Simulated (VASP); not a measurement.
The system is BaO.

```
CELL_PARAMETERS angstrom
3.78256 0.00000 0.00000
-1.89128 3.27579 0.00000
0.00000 0.00000 6.58306
ATOMIC_POSITIONS crystal
Ba 0.33333 0.66667 0.25000
Ba 0.66667 0.33333 0.75000
O 0.00000 0.00000 0.50000
O 0.00000 0.00000 0.00000
```

The cell comes from a database or a generator and needn't be the stable form of this composition.

Base run:

* Program: VASP 6.6.1
* Functional: r2SCAN
* Potentials or basis: VASP PAW PBE potentials, release 64 (Ba_sv, O)
* Cutoff: 520 eV
* k mesh: 9 × 9 × 4
* Occupations: gaussian, width 0.02 eV
* Spin: no spin polarisation

Its results: band gap on the k mesh 2.80 eV, indirect (least direct gap 2.87 eV).

Question: The run is repeated on the same cell with these changes: functional from r2SCAN to PBEsol. What comes out?

Answer: Band gap on the k mesh 2.34 eV, indirect (least direct gap 2.40 eV).

r2SCAN gives the wider gap, since meta-GGAs in the generalised Kohn-Sham scheme recover part of the derivative discontinuity.

Caveats: spin-orbit coupling is left out, which moves the levels of the heavy elements.

A k mesh can miss the band edges.

Wall time of the runs with 4 atoms in the input: PBEsol band structure, 2.9 min; r2SCAN band structure, 12 min. They ran on one MPI rank of Intel Xeon Platinum 8259CL (Skylake/Cascade Lake). Launch command: `mpirun -np 1 vasp_std > vasp.out`. The times give a sense of scale, and aren't a controlled comparison. The hosts were shared with other jobs.
